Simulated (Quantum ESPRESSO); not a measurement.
Runs of Quantum ESPRESSO 7.5 on WO2. The structure is tetragonal, space group P4_2/mnm (No. 136). Conventional cell: a = 4.860 Å, b = 4.860 Å, c = 2.770 Å, α = 90.00°, β = 90.00°, γ = 90.00°. Around W (site symmetry mmm) lie 6 O at 1.95 to 2.06 Å. O (site symmetry m2m) is surrounded by 3 W at 1.95 to 2.06 Å. 

```tsv
level	form of the LDA correlation	gap on the mesh (eV)	pressure (GPa)	moment (μB)	largest force (eV/Å)
LDA+U	PW92	none	6.1	0.36	3.71
revPBE+U	-	none	(b)	2.44	3.39
PBE+U	-	none	23.7	(c)	(a)
PBEsol+U	-	none	14.0	1.96	3.11
```

Alike in all rows: task single point; potentials or basis PseudoDojo 0.4.1 SR LDA stringent; spin collinear, ferromagnetic start; W d U = 2 eV; cell as given; k mesh 3 × 3 × 5; cutoff (eV) 1687; smearing gaussian 0.05 eV; the mesh is coarse, so values aren't converged.

Question: Fill in the values left out.

Answer: (a) 3.31; (b) 27.5; (c) 2.31.

Caveats: all runs use coarse meshes; the potentials were made for another functional, which shifts forces and pressure (some runs); forces of over 1 eV/Å show positions far from the minimum, so gaps and moduli don't describe the material at rest (some runs).

A k mesh can miss the band edges, and the runs leave out spin-orbit coupling on W.

A gap of «none» marks a metal or a gap under the smearing width.

Wall-clock times with 6 atoms in the input: PBEsol+U single point, 90 s; PBE+U single point, 94 s; revPBE+U single point, 98 s; LDA+U single point, 9.8 min. They ran on 2 MPI ranks of Arm Neoverse V2. Launch command of the longest: `OMP_NUM_THREADS=1 mpirun -n 2 pw.x -nk 2 -in pw.in > pw.out`. The times give a sense of scale, and aren't a controlled comparison. The hosts were shared, so the times are rough.
